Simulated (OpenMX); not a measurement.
# BeSe (F-43m) in OpenMX: density of states with LDA

Aim: the density of states of BeSe with LDA.

All numbers are computed with OpenMX 3.8.5; they aren't measurements. Logs are shortened: lines on timing, memory, paths and dates and some standing lists are left out, and cuts for length are marked.

### Step 1. The undisturbed crystal

It takes space group F-43m (No. 216, cubic). Conventional cell: a = 5.070 Å, b = 5.070 Å, c = 5.070 Å, α = 90.00°, β = 90.00°, γ = 90.00°. Se (site symmetry -43m) has 4 Be at 2.20 Å as nearest neighbours. Be (site symmetry -43m) is surrounded by 4 Se at 2.20 Å.

### Step 2. Density of states, LDA (atoms moved at random, drawn with an rms of 0.05 Å)

File BeSe.dat:

```
System.CurrrentDirectory             ./
System.Name                          BeSe
DATA.PATH                            ./DFT_DATA13
level.of.stdout                      1
level.of.fileout                     0
Species.Number                       2
<Definition.of.Atomic.Species
  Se  Se8.0-s3p2d2           Se_CA13
  Be  Be8.0-s2p2             Be_CA13
Definition.of.Atomic.Species>

Atoms.Number                         2
Atoms.SpeciesAndCoordinates.Unit     AU
<Atoms.SpeciesAndCoordinates
    1  Se    7.2427714498    7.1921842373    7.2074226770   3.000  3.000
    2  Be    0.0729921739   -0.0162779686    0.0929300506   1.000  1.000
Atoms.SpeciesAndCoordinates>

Atoms.UnitVectors.Unit               AU
<Atoms.UnitVectors
     0.0000000000    4.7904557259    4.7904557259
     4.7904557259    0.0000000000    4.7904557259
     4.7904557259    4.7904557259    0.0000000000
Atoms.UnitVectors>

scf.XcType                           LDA
scf.SpinPolarization                 off
scf.ElectronicTemperature            580.226
scf.energycutoff                     300.0
scf.maxIter                          100
scf.EigenvalueSolver                 band
scf.Kgrid                            9 9 9
scf.Mixing.Type                      rmm-diisk
scf.Init.Mixing.Weight               0.05
scf.Min.Mixing.Weight                0.001
scf.Max.Mixing.Weight                0.3
scf.Mixing.History                   25
scf.Mixing.StartPulay                8
scf.criterion                        1.0e-8
scf.stress.tensor                    on
MD.Type                              nomd
Dos.fileout                          on
Dos.Erange                           -25.0 15.0
Dos.Kgrid                            12 12 12
```

File dos.in:

```
1
1
```

File pdos.in:

```
1
2
1 2
```

Potentials or basis: OpenMX 2013 LDA set, Se8.0-s3p2d2, Be8.0-s2p2, grid cutoff 300 Ry.

Run with:

```
$ openmx BeSe.dat -nt 1 > BeSe.std
$ DosMain BeSe.Dos.val BeSe.Dos.vec < dos.in
$ DosMain BeSe.Dos.val BeSe.Dos.vec < pdos.in
```

BeSe.out:

```text
Required cutoff energy (Ryd) for 3D-grids = 300.0000
      Used cutoff energy (Ryd) for 3D-grids = 290.3019, 290.3019, 290.3019
  Num. of grids of a-, b-, and c-axes = 30, 30, 30

  Num.Grid1.    30
  Num.Grid2.    30
  Num.Grid3.    30

  Cell_Volume =    219.867221292821 (Bohr^3)
  GridVol     =      0.008143230418 (Bohr^3)
  Cell vectors (bohr) of the grid cell (gtv)
    gtv_a =  0.000000000000,  0.159681857530,  0.159681857530
    gtv_b =  0.159681857530,  0.000000000000,  0.159681857530
    gtv_c =  0.159681857530,  0.159681857530,  0.000000000000
    |gtv_a| =  0.225824248584
    |gtv_b| =  0.225824248584
    |gtv_c| =  0.225824248584

***********************************************************

***********************************************************
                  SCF history at MD= 1
***********************************************************

   SCF=   1  NormRD=  1.000000000000  Uele= -3.718886435252
   SCF=   2  NormRD=  0.362703111108  Uele= -3.712096801937
   SCF=   3  NormRD=  0.339835558963  Uele= -3.705398289473
   SCF=   4  NormRD=  0.228521536552  Uele= -3.672732534063
   SCF=   5  NormRD=  0.154246257401  Uele= -3.651735808004
   SCF=   6  NormRD=  0.104454408331  Uele= -3.638082530835
   SCF=   7  NormRD=  0.070955260630  Uele= -3.629128021002
   SCF=   8  NormRD=  0.048345086056  Uele= -3.623217675207
   SCF=   9  NormRD=  0.001958976127  Uele= -3.611351441534
   SCF=  10  NormRD=  0.000266445089  Uele= -3.611319273786
   SCF=  11  NormRD=  0.000018785805  Uele= -3.611369022903
   SCF=  12  NormRD=  0.000002844548  Uele= -3.611369842088
   SCF=  13  NormRD=  0.000000580906  Uele= -3.611369632995
   SCF=  14  NormRD=  0.000000067685  Uele= -3.611369499606
   SCF=  15  NormRD=  0.000000012089  Uele= -3.611369480727
   SCF=  16  NormRD=  0.000000000069  Uele= -3.611369476661

***********************************************************
        Total energy (Hartree) at MD = 1
***********************************************************

  Uele.         -3.611369476661

  Ukin.          3.966257359182
  UH0.        -234.442657751489
  UH1.           0.008211079193
  Una.          -6.139282352740
  Unl.           2.077193304871
  Uxc0.         -1.711122404629
  Uxc1.         -1.711122404629
  Ucore.       226.663574599039
  Uhub.          0.000000000000
  Ucs.           0.000000000000
  Uzs.           0.000000000000
  Uzo.           0.000000000000
  Uef.           0.000000000000
  UvdW           0.000000000000
  Utot.        -11.288948571203

  Note:
[... 19 lines left out ...]
  (see also PRB 72, 045121(2005) for the energy contributions)

  Chemical potential (Hartree)      -0.200195312500

***********************************************************
           Eigenvalues (Hartree) of SCF KS-eq.
***********************************************************

   Chemical Potential (Hatree) =  -0.20019531250000
   Number of States            =   7.99999999999994
   Eigenvalues
              Up-spin           Down-spin

   kloop=0
   k1=  -0.44444 k2=  -0.44445 k3=  -0.44444

    1   -0.71963411159506  -0.71963411159506
    2   -0.46572964149523  -0.46572964149523
    3   -0.29696131940264  -0.29696131940264
    4   -0.28880016338108  -0.28880016338108
    5   -0.08648722444686  -0.08648722444686
    6   -0.03741782886465  -0.03741782886465
    7   -0.02461256084697  -0.02461256084697
    8    0.16486229531268   0.16486229531268
    9    0.27537022840686   0.27537022840686
   10    0.28863433042548   0.28863433042548
   [... 17 higher levels ...]

   kloop=1
   k1=  -0.44444 k2=  -0.44445 k3=  -0.33333

    1   -0.72046339440132  -0.72046339440132
    2   -0.45235721291721  -0.45235721291721
    3   -0.30952269218045  -0.30952269218045
    4   -0.30655244212135  -0.30655244212135
    5   -0.07034313915980  -0.07034313915980
    6   -0.03273572922437  -0.03273572922437
    7    0.00282356406284   0.00282356406284
    8    0.11586556727488   0.11586556727488
    9    0.23235954082184   0.23235954082184
   10    0.30310580065936   0.30310580065936
   [... 17 higher levels ...]

   [... 362 further k-points ...]

   kloop=364
   k1=   0.00000 k2=  -0.00000 k3=   0.00000

    1   -0.77003592614970  -0.77003592614970
    2   -0.25633738450110  -0.25633738450110
    3   -0.24951107514393  -0.24951107514393
    4   -0.24524276013509  -0.24524276013509
    5   -0.07597834412967  -0.07597834412967
    6   -0.07270629657431  -0.07270629657431
    7   -0.07012059292291  -0.07012059292291
    8   -0.06576294467527  -0.06576294467527
    9    0.23009513159193   0.23009513159193
   10    0.23016709667884   0.23016709667884
   [... 17 higher levels ...]

***********************************************************
                   Mulliken populations
***********************************************************

  Total spin moment (muB)   0.000000000

                    Up spin      Down spin     Sum           Diff
      1   Se      3.109634056  3.109634056   6.219268112   0.000000000
      2   Be      0.890365944  0.890365944   1.780731888   0.000000000

 Sum of MulP: up   =     4.00000 down          =     4.00000
              total=     8.00000 ideal(neutral)=     8.00000

  Decomposed Mulliken populations

    1   Se          Up spin      Down spin     Sum           Diff
            multiple
  s           0    0.930356584  0.930356584   1.860713167   0.000000000
   sum over m      0.930356584  0.930356584   1.860713167   0.000000000
  s           1   -0.008134296 -0.008134296  -0.016268592   0.000000000
   sum over m     -0.008134296 -0.008134296  -0.016268592   0.000000000
  s           2   -0.002345319 -0.002345319  -0.004690638   0.000000000
   sum over m     -0.002345319 -0.002345319  -0.004690638   0.000000000
   sum over m+mul  0.919876969  0.919876969   1.839753937   0.000000000
  px          0    0.748246883  0.748246883   1.496493766   0.000000000
  py          0    0.748248241  0.748248241   1.496496482   0.000000000
  pz          0    0.748256018  0.748256018   1.496512035   0.000000000
   sum over m      2.244751142  2.244751142   4.489502283   0.000000000
  px          1   -0.013058537 -0.013058537  -0.026117075   0.000000000
  py          1   -0.013054410 -0.013054410  -0.026108820   0.000000000
  pz          1   -0.012981799 -0.012981799  -0.025963598   0.000000000
   sum over m     -0.039094746 -0.039094746  -0.078189493   0.000000000
   sum over m+mul  2.205656395  2.205656395   4.411312791   0.000000000
  d3z^2-r^2   0    0.008826196  0.008826196   0.017652393   0.000000000
  dx^2-y^2    0    0.008848253  0.008848253   0.017696506   0.000000000
  dxy         0    0.014586120  0.014586120   0.029172239   0.000000000
  dxz         0    0.014590828  0.014590828   0.029181656   0.000000000
  dyz         0    0.014591098  0.014591098   0.029182195   0.000000000
   sum over m      0.061442495  0.061442495   0.122884990   0.000000000
  d3z^2-r^2   1   -0.007753188 -0.007753188  -0.015506375   0.000000000
  dx^2-y^2    1   -0.007715257 -0.007715257  -0.015430515   0.000000000
  dxy         1   -0.020642294 -0.020642294  -0.041284588   0.000000000
  dxz         1   -0.020616198 -0.020616198  -0.041232397   0.000000000
  dyz         1   -0.020614865 -0.020614865  -0.041229731   0.000000000
   sum over m     -0.077341803 -0.077341803  -0.154683606   0.000000000
   sum over m+mul -0.015899308 -0.015899308  -0.031798616   0.000000000

    2   Be          Up spin      Down spin     Sum           Diff
            multiple
  s           0    0.282261542  0.282261542   0.564523085   0.000000000
   sum over m      0.282261542  0.282261542   0.564523085   0.000000000
  s           1    0.003490395  0.003490395   0.006980789   0.000000000
   sum over m      0.003490395  0.003490395   0.006980789   0.000000000
   sum over m+mul  0.285751937  0.285751937   0.571503874   0.000000000
  px          0    0.200385910  0.200385910   0.400771820   0.000000000
  py          0    0.200375363  0.200375363   0.400750726   0.000000000
  pz          0    0.200202338  0.200202338   0.400404676   0.000000000
   sum over m      0.600963611  0.600963611   1.201927222   0.000000000
  px          1    0.001228931  0.001228931   0.002457862   0.000000000
  py          1    0.001226151  0.001226151   0.002452302   0.000000000
  pz          1    0.001195315  0.001195315   0.002390629   0.000000000
   sum over m      0.003650396  0.003650396   0.007300793   0.000000000
   sum over m+mul  0.604614007  0.604614007   1.209228015   0.000000000

***********************************************************
       xyz-coordinates (Ang) and forces (Hartree/Bohr)
***********************************************************

<coordinates.forces
  2
    1    Se     3.83271   3.80594   3.81400   0.001760747718 -0.002326797863  0.006718583756
    2    Be     0.03863  -0.00861   0.04918  -0.001758346124  0.002323433097 -0.006717999643
coordinates.forces>

***********************************************************
       Fractional coordinates of the final structure
***********************************************************

     1     Se     0.74698900000327   0.75754900001048   0.75436800000298
     2     Be     0.00038199999221   0.01901700000220   0.99621999999873
```

Wall time 2.7 min (1 thread of Arm Neoverse N1, shared host); peak memory 0.65 GiB.

Results:

```yaml
Free_energy: -307.1879 eV
Pressure: 0.9 GPa
Largest_force: 0.377 eV/Å
Band_gap_on_the_k_mesh: 2.61 eV, indirect (least direct gap 4.61 eV)
Mulliken_charges: Se -0.22; Be +0.22 e
```

Forces on the atoms (eV/Å):
```
Se   0.091 -0.120  0.345
Be  -0.090  0.119 -0.345
```

States per cell in windows of 1 eV (zero at the valence-band top; states under -8 eV left out):
```
from (eV)  total  Se1_p  Be2_p  Se1_d  Be2_s  Se1_s
     -8.0   0.00   0.00   0.00   0.00   0.00   0.00
     -7.0   0.01   0.01   0.00   0.00   0.00   0.00
     -6.0   1.16   0.87   0.10   0.02   0.20   0.01
     -5.0   0.69   0.51   0.09   0.01   0.09   0.01
     -4.0   1.13   0.82   0.25   0.01   0.06   0.01
     -3.0   1.50   1.07   0.37   0.02   0.03   0.00
     -2.0   1.24   0.93   0.27   0.02   0.01   0.00
     -1.0   0.27   0.22   0.04   0.00   0.00   0.00
      0.0   0.00   0.00   0.00   0.00   0.00   0.00
      1.0   0.00   0.00   0.00   0.00   0.00   0.00
      2.0   0.03   0.00   0.01   0.02   0.00   0.00
      3.0   0.30   0.02   0.11   0.14   0.00   0.01
      4.0   1.24   0.07   0.50   0.44   0.13   0.10
      5.0   1.25   0.14   0.46   0.47   0.13   0.06
      6.0   1.52   0.23   0.50   0.56   0.17   0.06
      7.0   1.10   0.18   0.36   0.38   0.14   0.05
```

Caveat: Mulliken charges move with the basis; an odd mesh through Γ misses points on the zone boundary, where band edges often lie; the basis of atomic orbitals isn't converged, which shifts pressures, moduli and gaps.
